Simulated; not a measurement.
# ScPd3: the change of pressure with volume per atom

All results are calculated. Periodic Kohn-Sham DFT of a crystal at fixed atoms; pressure and stress are positive in compression; the energy is the free energy less that of spherical unpolarised free atoms; site moments are those in the method's own spheres, positive along +z.

Cell of the first row (space group Pm-3m, No. 221):
```
cell vectors (Å)
   3.8880     0.0000     0.0000
   0.0000     3.8880     0.0000
   0.0000     0.0000     3.8880
atoms (fractions of the cell vectors)
Sc  0.00000  0.00000  0.00000
Pd  0.00000  0.50000  0.50000
Pd  0.50000  0.00000  0.50000
Pd  0.50000  0.50000  0.00000
```

Settings of every row: method frozen-core PAW; functional PBEsol; relativity scalar; k mesh 8x8x8; filling fermi-dirac; smearing width 0.05 eV; wave cutoff 420 eV; paw set soft_2.

Atom start moment: 0 on all atoms.

Limits: PAW files made with PBE.

```csv
row,volume per atom (Å³),pressure (GPa)
1,14.693,7.726
2,15.318,-0.034
3,15.631,-3.269
4,15.787,?
5,16.256,-8.678
```

Question: what pressure should row 4 give?

Worked fit of pressure. Take u = (V_r/V)^(2/3) − 1 with V_r = 15.474 Å³ an atom, which is twice the finite (Eulerian) strain; such expansions in the strain, on which the Birch-Murnaghan equation of state is built, carry the rest volume and the bulk modulus. The shown rows have u = 0.03513, 0.00678, -0.00671, -0.03233. Least squares give pressure = −1.6953 + 240.951 × u + 773.98 × u² GPa; a straight line predicts inner rows, each left out in turn, worse (root mean square 0.58 against 0.017 GPa). The rows lie off it by 0.002, -0.008, 0.008, -0.002 (root mean square 0.0058 GPa). The pressure vanishes at u = 0.0069, or V = 15.32 Å³ an atom, and there the bulk modulus at fixed shape and fractions is B = −V dP/dV = (2/3)(1 + u) dP/du = 169 GPa. The withheld row has u = -0.01326, so the fit gives −1.6953 + 240.951 × (-0.01326) + 773.98 × (-0.01326)² = -4.754 GPa.

The calculation gave -4.746 GPa. The fit lies 0.008 GPa (0.049 % of the column's range) below it; its largest miss of a shown row is 0.008 GPa.

Time and hardware: 5 timed runs behind this (inputs of 4 atoms) took 2.8 to 15 s of wall time each (median 2.9 s), on one thread of Intel Xeon 6975P-C (Granite Rapids). Launch command: `dft run input.yaml --threads 1 --pin off --max-ram 4096MiB --backend cpu --events-out ev --progress --plain --runs-dir out`. The hosts were shared, and the program was a development build.
